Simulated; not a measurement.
This was printed by a script on the program through its Python package, for a test of the smearing width of Mg₃Zn, space group Pmm2. What did the script look like? Level of theory (first run): PBEsol, PAW, cutoff 420 eV, 7×5×5 k-points, Gaussian smearing of 0.5 eV. The script varies width (eV): 0.5, 0.3, 0.2, 0.1.

```cif
data_structure
_symmetry_space_group_name_H-M 'P 1'
_symmetry_Int_Tables_number 1
_cell_length_a 3.1706
_cell_length_b 4.8356
_cell_length_c 5.1712
_cell_angle_alpha 90.000
_cell_angle_beta 90.000
_cell_angle_gamma 90.000
_cell_volume 79.28
loop_
_atom_site_label
_atom_site_type_symbol
_atom_site_fract_x
_atom_site_fract_y
_atom_site_fract_z
_atom_site_occupancy
Mg1 Mg 0.00000 0.00000 0.67435 1
Mg2 Mg 0.00000 0.50000 0.32010 1
Mg3 Mg 0.50000 0.50000 0.83541 1
Zn1 Zn 0.50000 0.00000 0.17014 1
```

```console
$ python mg3zn.py
  width (eV)   F/atom (eV)    iterations       P (GPa)  max component (eV/A)      k-points
         0.5   -2254.27840             8         0.222                0.0066            36
         0.3   -2254.26465             8         0.155                0.0105            36
         0.2   -2254.26024             8         0.137                0.0156            36
         0.1   -2254.25741             8         0.122                0.0227            36
0.5: -20.98 meV/atom
0.3: -7.24 meV/atom
0.2: -2.82 meV/atom
```

The script that was run (others could print the same):

The script, `mg3zn.py`:
```python
import dft as az
import matplotlib.pyplot as plt

lattice = az.Lattice.of(
    [3.17062, 0.0, 0.0],
    [0.0, 4.835576, 0.0],
    [0.0, 0.0, 5.171157],
)
sites = [
    ('Mg', [0.0, 0.0, 0.674351]),
    ('Mg', [0.0, 0.5, 0.320101]),
    ('Mg', [0.5, 0.5, 0.835412]),
    ('Zn', [0.5, 0.0, 0.170136]),
]
crystal = az.Crystal(lattice=lattice)
for symbol, position in sites:
    crystal = crystal.atom(symbol, position)

job = (
    crystal.calculation()
    .functional('pbesol')
    .basis(420)
    .kpoints(7, 5, 5, center='gamma')
    .scf(max_iterations=100)
    .forces()
    .stress()
)

rows = []
for value in [0.5, 0.3, 0.2, 0.1]:
    data = job.occupations('gaussian', width=value).run().report
    rows.append((value, data['free_energy_ev'] / len(data['lattice']['sites']), data['n_iterations'], sum(data['stress_gpa'][i][i] for i in range(3)) / 3, max(abs(f) for row in data['forces_ev_ang'] for f in row), data['n_kpoints']))

print('  width (eV)   F/atom (eV)    iterations       P (GPa)  max component (eV/A)      k-points')
for row in rows:
    print(f'{str(row[0]):>12s}  {row[1]:12.5f}  {row[2]:12d}  {row[3]:12.3f}  {row[4]:20.4f}  {row[5]:12d}')

for row in rows[:-1]:
    shift = 1000 * (row[1] - rows[-1][1])
    print(f'{row[0]}: {shift:+.2f} meV/atom' + ('  (within 1 meV)' if abs(shift) < 1 else ''))
plt.figure(figsize=(4.5, 3))
plt.plot([str(row[0]) for row in rows], [1000 * (row[1] - rows[-1][1]) for row in rows], 'o-')
plt.xlabel('width (eV)')
plt.ylabel('F - F(last) (meV/atom)')
plt.tight_layout()
plt.savefig('smear.png', dpi=100)
```

Going from 0.1 to 0.5 eV changes F by -21.0 meV an atom. With this scheme F falls roughly as the square of the width; the report's estimate for zero width (energy_sigma0_ev) moves by only -0.5 meV. The pressure moves from 0.12 to 0.22 GPa.

For a metal this k-point mesh is coarse: on a finer one energies can move by several to tens of meV an atom and pressures by half a GPa or more, differences at one mesh by less. The free energy holds a sizeable smearing term, which stands for no physical temperature. The narrowest width needs the finest mesh, so the last row is no converged reference. Pressure is positive in compression. The structure comes from a database of computed cells and needn't be a stable or known phase. Hardware and time: 23 s on 1 thread of Arm Neoverse V2, with other jobs on the host, peak memory 0.47 GiB.
